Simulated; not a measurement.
Runs of the program on CaGe2Pd2. The structure is tetragonal, space group I4/mmm (No. 139). Conventional cell: a = 4.309 Å, b = 4.309 Å, c = 10.112 Å, α = 90.00°, β = 90.00°, γ = 90.00°. Around Pd (site symmetry -4m2) lie 4 Ge at 2.50 Å. Ge (site symmetry 4mm) is surrounded by 1 Ge at 2.50 Å and 4 Pd at 2.50 Å. Ca (site symmetry 4/mmm) has 8 Ge at 3.29 Å and 8 Pd at 3.32 Å as nearest neighbours. The cell is a database's computed one.

| task | level | spin | cell | k mesh | points for each segment of the path | gap on the mesh (eV) | pressure (GPa) | relaxed volume (Å³/atom) | largest force (eV/Å) |
| --- | --- | --- | --- | --- | --- | --- | --- | --- | --- |
| band structure | revPBE | off | as given | 9 × 9 × 9 | 14 | none | 4.6 | - | 0.15 |
| band structure | RPBE | off | as given | 9 × 9 × 9 | 14 | none | (d) | - | 0.18 |
| relaxation of cell and atoms | revPBE | off | relaxed | 9 × 9 × 9 | - | - | 0.0 | 19.73 | - |
| band structure | PBEsol | SOC, no magnetisation | as given | 7 × 7 × 7 | 14 | none | -2.1 | - | (b) |
| band structure | LDA | SOC, no magnetisation | as given | 7 × 7 × 7 | 14 | none | (c) | - | 0.28 |
| band structure | BLYP | off | as given | 9 × 9 × 9 | 14 | none | 7.9 | - | 0.25 |
| relaxation of cell and atoms | PBEsol | off | relaxed | 9 × 9 × 9 | - | - | 0.0 | (a) | - |
| band structure | PBEsol | off | as given | 9 × 9 × 9 | 14 | none | -2.1 | - | 0.14 |
| relaxation of cell and atoms | RPBE | off | relaxed | 9 × 9 × 9 | - | - | 0.0 | 19.89 | - |

Alike in all rows: potentials or basis built-in PAW; cutoff (eV) 420; smearing fermi-dirac 0.05 eV.

Q: Estimate the missing entries.

A: (a) 18.38; (b) 0.13; (c) -5.4; (d) 5.4.

Caveats: the PAW data sets come from PBE, with cores solved anew for the run's functional, which leaves a small shift of forces and pressure; the plane-wave basis is chosen anew once the cell has moved, so the energies of steps on either side of that aren't comparable (some runs).

A k mesh can miss the band edges, and rows without SOC leave out spin-orbit coupling on Ge, Pd.

A gap of «none» marks a metal or a gap under the smearing width.

Run times: 9 timed runs behind this (inputs of 5 atoms) took 9.7 s to 1.9 min of wall time each (median 20 s), on 2 threads of Intel Xeon 6975P-C (Granite Rapids). For example: PBEsol band structure, 9.7 s; BLYP band structure, 9.7 s; revPBE band structure, 12 s; revPBE cell relaxation, 20 s; RPBE cell relaxation, 21 s; LDA band structure with spin-orbit coupling, 1.9 min. Launch command: `dft run input.yaml --threads 2 --pin off --max-ram 5632MiB --backend cpu --events-out ev --progress --plain --runs-dir out`. This isn't a like-for-like benchmark. The hosts were shared, and the program was a development build.
